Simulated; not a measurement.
# Ti2AlC: how settings move the results

The task here is to estimate one member of a computed series from the others.

Method: DFT PBE, scalar-relativistic, plane waves, PAW for the base; runs at other levels say so in their headings and inputs.

1 further run of the same task is left out (set aside as unsound or not needed).

## The starting structure

The structure is hexagonal, space group P6_3/mmc (No. 194). The conventional cell has a = 3.057 Å, b = 3.057 Å, c = 13.686 Å, α = 90.00°, β = 90.00°, γ = 120.00°. Ti (site symmetry 3m) is surrounded by 3 C at 2.11 Å. Al (site symmetry -6m2) is surrounded by 6 Ti at 2.88 Å and 6 Al at 3.06 Å. C (site symmetry -3m) is surrounded by 6 Ti at 2.11 Å.

As a file:

```
Ti Al C
1.0
     3.05745    0.00000    0.00000
    -1.52872    2.64783    0.00000
     0.00000    0.00000   13.68598
Ti Al C
4 2 2
Direct
  0.33333 0.66667 0.08401
  0.66667 0.33333 0.58401
  0.66667 0.33333 0.91599
  0.33333 0.66667 0.41599
  0.33333 0.66667 0.75000
  0.66667 0.33333 0.25000
  0.00000 0.00000 0.00000
  0.00000 0.00000 0.50000
```

Source of the structure: the Materials Project (structure only). It is taken as it stands there.

## The base run, which the others are set against

The input, input.yaml:

```yaml
crystal:
  lattice:
    - [3.0574483753, 0.0, 0.0]
    - [-1.5287241876, 2.6478279638, 0.0]
    - [0.0, 0.0, 13.68598019]
  atoms:
    - { symbol: Ti, position: [0.33333333, 0.66666667, 0.08401311] }
    - { symbol: Ti, position: [0.66666667, 0.33333333, 0.58401311] }
    - { symbol: Ti, position: [0.66666667, 0.33333333, 0.91598689] }
    - { symbol: Ti, position: [0.33333333, 0.66666667, 0.41598689] }
    - { symbol: Al, position: [0.33333333, 0.66666667, 0.75] }
    - { symbol: Al, position: [0.66666667, 0.33333333, 0.25] }
    - { symbol: C, position: [0.0, 0.0, 0.0] }
    - { symbol: C, position: [0.0, 0.0, 0.5] }
basis:
  ecutwfc: 420
kpoints:
  mp_grid: { grid: [12, 12, 4] }
hamiltonian:
  xc: pbe
scf:
  occupations: { method: gaussian, width: 0.1 }
output:
  forces: true
  stress: true
  eigenvalues: true
  populations: true
```

It was run beforehand and gave: -1447.6589 eV/atom at zero smearing, pressure 1.09 GPa, largest force 0.136 eV/Å, no gap on the mesh, in 6 SCF cycles and 15 s.

Set-up of the first run:

The input, input.yaml:

```yaml
crystal:
  lattice:
    - [3.0574483753, 0.0, 0.0]
    - [-1.5287241876, 2.6478279638, 0.0]
    - [0.0, 0.0, 13.68598019]
  atoms:
    - { symbol: Ti, position: [0.3333333333, 0.6666666667, 0.08401311] }
    - { symbol: Ti, position: [0.6666666667, 0.3333333333, 0.58401311] }
    - { symbol: Ti, position: [0.6666666667, 0.3333333333, 0.91598689] }
    - { symbol: Ti, position: [0.3333333333, 0.6666666667, 0.41598689] }
    - { symbol: Al, position: [0.3333333333, 0.6666666667, 0.75] }
    - { symbol: Al, position: [0.6666666667, 0.3333333333, 0.25] }
    - { symbol: C, position: [0.0, 0.0, 0.0] }
    - { symbol: C, position: [0.0, 0.0, 0.5] }
basis:
  ecutwfc: 420
kpoints:
  mp_grid: { grid: [12, 12, 4] }
hamiltonian:
  xc: lda
scf:
  occupations: { method: gaussian, width: 0.1 }
output:
  forces: true
  stress: true
  eigenvalues: true
```

Started as:

```sh
dft run input.yaml --threads 2 --pin off --max-ram 5120MiB --backend cpu --events-out ev --progress --plain --runs-dir out
```

Among the steps run: Functional: LDA; Functional set to PBEsol; Functional: r2SCAN.

One of the session's tables, all rows but one given; the rest of the session is left out.

It belongs to the step «What the functional changes». 

| functional | pressure (GPa) | largest force (eV/Å) |
| --- | --- | --- |
| PBE | 1.1 | 0.136 |
| LDA | -7.2 | 0.571 |
| PBEsol | -3.3 | 0.376 |
| r2SCAN | ? | ? |

Q: Estimate the row for r2SCAN from the others.

**Answer.** pressure (GPa): -0.3; largest force (eV/Å): 0.156. In the column «pressure (GPa)» it lies between PBEsol (-3.3) and PBE (1.1).

Wall times with 8 atoms in the input, where recorded: PBE single point, 7.8 s; LDA single point, 13 s; PBEsol single point, 13 s; r2SCAN single point, 27 s. They ran on 2 threads of Arm Neoverse N1 or Intel Xeon at 2.7 GHz. Each time covers all that its run computed. The hosts were shared with other jobs. The program was a development build.
